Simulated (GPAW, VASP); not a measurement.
This is a calculation of CsTiS2 for VASP 6.6.1. The cell comes from a database or a generator and needn't be the stable form of this composition.

Contents of INCAR:

```
ALGO = Normal
EDIFF = 1E-7
ENCUT = 520
GGA = PE
ISIF = 2
ISMEAR = -1
LASPH = T
LCHARG = F
LREAL = F
LWAVE = F
NBANDS = 24
NELM = 100
PREC = Accurate
SIGMA = 0.05
```

The input KPOINTS:

```
k-points
0
Gamma
  8 8 8
```

File POSCAR:

```
CsTiS2
1.0
    1.8650761316      1.0768022066      7.9647750000
   -1.8650761316      1.0768022066      7.9647750000
    0.0000000000     -2.1536044133      7.9647750000
Cs Ti S
1 1 2
Direct
    0.8331600000      0.8331600000      0.8331600000
    0.0024786700      0.0024786700      0.0024786700
    0.3918236700      0.3918236700      0.3918236700
    0.6125373300      0.6125373300      0.6125373300
```

Potentials or basis: VASP PAW PBE potentials, release 64 (Cs_sv, Ti_sv, S).

Launch:

```sh
$ cat potpaw_PBE.64/Cs_sv/POTCAR potpaw_PBE.64/Ti_sv/POTCAR potpaw_PBE.64/S/POTCAR > POTCAR
$ mpirun -np 1 vasp_std > vasp.out
```

Set up the same calculation for GPAW 26.7.0 (ASE script). Potentials or basis there: GPAW PAW data sets (gpaw-data 1.2.1), cutoff 600 eV.

As run (cutoffs and basis follow the program's own potentials, and thresholds, step limits or extra output files can differ):

The input run.py:

```python
from ase import Atoms
from ase.dft.bandgap import bandgap
from ase.io import write
from ase.units import Bohr, GPa
from gpaw import GPAW, PW
from gpaw.elf import elf_from_dft_calculation

atoms = Atoms(['Cs', 'Ti', 'S', 'S'],
              cell=[[1.8650761316, 1.0768022066, 7.964775],
                    [-1.8650761316, 1.0768022066, 7.964775],
                    [0.0, -2.1536044133, 7.964775]],
              scaled_positions=[[0.83316, 0.83316, 0.83316],
                                [0.00247867, 0.00247867, 0.00247867],
                                [0.39182367, 0.39182367, 0.39182367],
                                [0.61253733, 0.61253733, 0.61253733]],
              pbc=True)

calc = GPAW(mode=PW(600),
            xc='PBE',
            kpts={'size': (8, 8, 8), 'gamma': True},
            occupations={'name': 'fermi-dirac', 'width': 0.05},
            nbands=31,
            convergence={'density': 1e-05, 'energy': 1e-05},
            maxiter=150,
            txt='gpaw.txt')
atoms.calc = calc
energy = atoms.get_potential_energy()
forces = atoms.get_forces()
stress = atoms.get_stress()
calc.write('gs.gpw')
write('result.traj', atoms)
print(f'Energy: {energy:.6f} eV')
print('Forces (eV/A):')
print(forces.round(4))
print('Stress (GPa):', (stress / GPa).round(3))
print('Fermi level:', round(calc.get_fermi_level(), 4), 'eV')
print(f'Gap: {bandgap(calc)[0]:.4f} eV, direct: {bandgap(calc, direct=True)[0]:.4f} eV')

# fields on the real-space grid
write('density.cube', atoms, data=calc.get_pseudo_density() * Bohr**3)
write('potential.cube', atoms, data=calc.get_electrostatic_potential())
write('elf.cube', atoms, data=elf_from_dft_calculation(calc).data)
```

Potentials or basis: GPAW PAW data sets (gpaw-data 1.2.1), pw.

Launch:

```bash
$ OMP_NUM_THREADS=1 python run.py
```

Both were run:

|  | VASP | GPAW |
| --- | --- | --- |
| Pressure | -0.8 GPa | -0.9 GPa |

Pressure is positive in compression.

Wall times: PBE single point in GPAW, 7.7 min on one thread of Arm Neoverse V2. The times give a sense of scale, and aren't a controlled comparison. The hosts were shared with other jobs.
